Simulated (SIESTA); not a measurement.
PdPt:

```
Pt Pd
1.0
     1.38340    0.79871    4.56037
    -1.38340    0.79871    4.56037
     0.00000   -1.59741    4.56037
Pt Pd
1 1
Direct
  0.50000 0.50000 0.50000
  0.00000 0.00000 0.00000
```

The cell comes from a database or a generator and needn't be the stable form of this composition.

| Quantity | Value |
| --- | --- |
| Program | SIESTA 5.4.2 |
| Task | single point |
| Functional | PBE |
| Potentials or basis | PseudoDojo 0.4 standard (PBE files) |
| Basis | DZP (energy shift 0.003 Ry; two zetas on semicore shells) |
| Grid cutoff | 800 Ry |
| Energy shift | 0.003 Ry |
| k mesh | 11 × 11 × 11 |
| Occupations | fermi-dirac, width 0.05 eV |
| Spin | no spin polarisation |

On this cell: pressure 6.2 GPa; largest force under 0.003 eV/Å; band gap on the k mesh none (metal or under the smearing width).

The same run follows on a disturbed copy (atoms moved at random, drawn with an rms of 0.05 Å):

```xyz
2
Lattice="1.3834 0.7987 4.5604 -1.3834 0.7987 4.5604 0.0000 -1.5974 4.5604" Properties=species:S:1:pos:R:3 pbc="T T T"
Pt    0.0033   -0.0074    6.8658
Pd   -0.0315   -0.0075    0.0033
```

Task: What changes?

Result: The energy (extrapolated to zero smearing) moves by +2.4 meV/atom; pressure 6.2 GPa; largest force 0.307 eV/Å; band gap on the k mesh none (metal or under the smearing width).

Forces on the atoms (eV/Å):
```
Pt  -0.095  0.003 -0.292
Pd   0.095 -0.003  0.292
```

Stress tensor (GPa, compression positive):
```
 6.77 -0.05  0.00
-0.05  6.78 -0.06
 0.00 -0.06  5.10
```

Caveats: short orbitals over semicore shells can move pressures by several GPa; the basis of atomic orbitals isn't converged, which shifts pressures, moduli and gaps.

Run times: of two timed runs behind this (PBE single point; inputs of 2 atoms), the shorter took 4.2 min of wall time and the longer 4.5 min, on one thread of Arm Neoverse V1. Launch command: `siesta PdPt.fdf > PdPt.out 2>&1`. The hosts were shared with other jobs, which can slow a run.
